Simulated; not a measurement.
**LaZn in the CsCl-type structure**

**What was measured.** A cell as deposited of cubic LaZn (space group Pm-3m), temperature not stated, from the Crystallography Open Database (1963), has a = 3.750 Å and 26.37 Å³/atom.

The computed numbers are results of PBE, scalar-relativistic (no spin polarisation) in a plane-wave PAW code at 420 eV, Γ-centred 10×10×10 mesh, 0.05 eV Gaussian smearing; PAW files: the program's generated set soft_2.

```
La Zn
1.0
     3.76246    0.00000    0.00000
     0.00000    3.76246    0.00000
     0.00000    0.00000    3.76246
La Zn
1 1
Direct
  0.00000 0.00000 0.00000
  0.50000 0.50000 0.50000
```

The start was a prototype's sites filled with these elements; the Crystallography Open Database holds the compound in this structure.

The geometry was relaxed with PBE and stays fixed; the gap of the first row includes a band path, the others are on their meshes. A negative pressure means that the level wants a smaller cell.

| level | k-mesh | gap (eV) | P (GPa) | f electrons (Löwdin) | rough cost (core-min) |
| --- | --- | --- | --- | --- | --- |
| PBE | 10×10×10 | metal | 0.0 | 0.17 | – |
| r²SCAN | 10×10×10, 500 eV | metal | -0.3 | 0.16 | 0.2 |
| LDA | 10×10×10 | metal | -4.6 | 0.18 | 0.07 |

(1) Give the gap and the pressure for PBEsol (10×10×10).

(2) Give the gap and the pressure for PBE with spin–orbit coupling (10×10×10).

Answers:

(1) Gap zero (metallic), pressure -2.8 GPa; cost about 4 core-seconds.

(2) Gap zero (metallic), pressure 0.0 GPa; cost roughly 40 core-seconds.

**Reading the ladder.**

To first order a pressure P at this geometry moves the equilibrium volume by ΔV/V ≈ P/B0, with B0 = 47 GPa from PBE's equation of state: r²SCAN −0.31/46.7 = −0.7 %, about 26.5 Å³/atom; PBEsol −2.79/46.7 = −6.0 %, about 25.0 Å³/atom; LDA −4.59/46.7 = −9.8 %, about 24.0 Å³/atom (from 26.63). These are estimates, not relaxations, and those over 6 % overshoot where the cell shrinks, since it stiffens.

The database's cell has 26.37 Å³/atom; among these estimates r²SCAN comes closest.

The pressures rise from LDA over PBEsol to PBE. The gradient terms favour an uneven density and so weaken the binding; PBEsol's are smaller than PBE's, and LDA has none.

**Comparison.** The computed cell (3.762 Å, 26.63 Å³/atom) differs from the database's by +1.0 % in volume, about +0.3 % in length. PBE usually overestimates volumes by a few per cent. The static lattice also lacks zero-point motion and thermal expansion, roughly 1.0 to 2.5 % in volume at 300 K (room temperature assumed) by Grüneisen's rule, γ·3k_BT/(B0·V0) with γ of 1 to 2.5, so its own overestimate is larger than the figure.

Pressures are a third of the stress tensor's trace; costs are rough, on shared cores (Arm Neoverse V1).
